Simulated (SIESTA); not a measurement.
Input of a SIESTA 5.4.2 run:

The input TePd.fdf:

```
SystemName                      TePd
SystemLabel                     TePd
NumberOfSpecies                 2
NumberOfAtoms                   4
%block ChemicalSpeciesLabel
  1  52 Te
  2  46 Pd
%endblock ChemicalSpeciesLabel

LatticeConstant                 1.0 Ang
%block LatticeVectors
     4.1521000000     0.0000000000     0.0000000000
    -2.0760500000     3.5958240791     0.0000000000
     0.0000000000     0.0000000000     5.6719000000
%endblock LatticeVectors
AtomicCoordinatesFormat         Fractional
%block AtomicCoordinatesAndAtomicSpecies
     0.6666666667     0.3333333333     0.7500000000  1  Te
     0.3333333333     0.6666666667     0.2500000000  1  Te
     0.0000000000     0.0000000000     0.5000000000  2  Pd
     0.0000000000     0.0000000000     0.0000000000  2  Pd
%endblock AtomicCoordinatesAndAtomicSpecies

%block kgrid.MonkhorstPack
    7   0   0  0.0
    0   7   0  0.0
    0   0   5  0.0
%endblock kgrid.MonkhorstPack
XC.Functional                   GGA
XC.Authors                      PBEsol
PAO.BasisSize                   SZ
PAO.EnergyShift                 0.003 Ry
Mesh.Cutoff                     800 Ry
OccupationFunction              FD
ElectronicTemperature           0.05 eV
MaxSCFIterations                120
SCF.MustConverge                false
SCF.Mixer.Method                Pulay
SCF.Mixer.Weight                0.25
SCF.Mixer.History               8
SCF.DM.Tolerance                5.0e-05
SCF.H.Tolerance                 1.0e-03 eV
WriteForces                     true
Charge.Mulliken                 end
BandLinesScale                  ReciprocalLatticeVectors
%block BandLines
    1    0.000000   0.000000   0.000000  \Gamma
   11    0.500000   0.000000   0.000000  M
    6    0.333333   0.333333   0.000000  K
   13    0.000000   0.000000   0.000000  \Gamma
    7    0.000000   0.000000   0.500000  A
   11    0.500000   0.000000   0.500000  L
    6    0.333333   0.333333   0.500000  H
   13    0.000000   0.000000   0.500000  A
    1    0.500000   0.000000   0.500000  L
    7    0.500000   0.000000   0.000000  M
    1    0.333333   0.333333   0.000000  K
    7    0.333333   0.333333   0.500000  H
%endblock BandLines
```

Potentials or basis: PseudoDojo 0.4 standard (PBEsol files), SZ (energy shift 0.003 Ry).

Command:

```sh
$ siesta < TePd.fdf > TePd.out 2>&1
```

Q: What does it give for the band gap on the k mesh?

A: None (metal or under the smearing width).

Q: What does it give for the pressure?

A: 8.6 GPa.

Stress tensor (GPa, compression positive):
```
 7.87  0.00  0.00
 0.00  7.87  0.00
 0.00  0.00 10.09
```

Caveat: the basis has no polarisation orbitals; spin-orbit coupling is left out, which moves the levels of the heavy elements; the basis of atomic orbitals isn't converged, which shifts pressures, moduli and gaps.

The PBEsol band structure behind this (4 atoms in its input) took 21 s of wall time on one thread of Arm Neoverse V2. The host was shared with other jobs, which can slow a run.
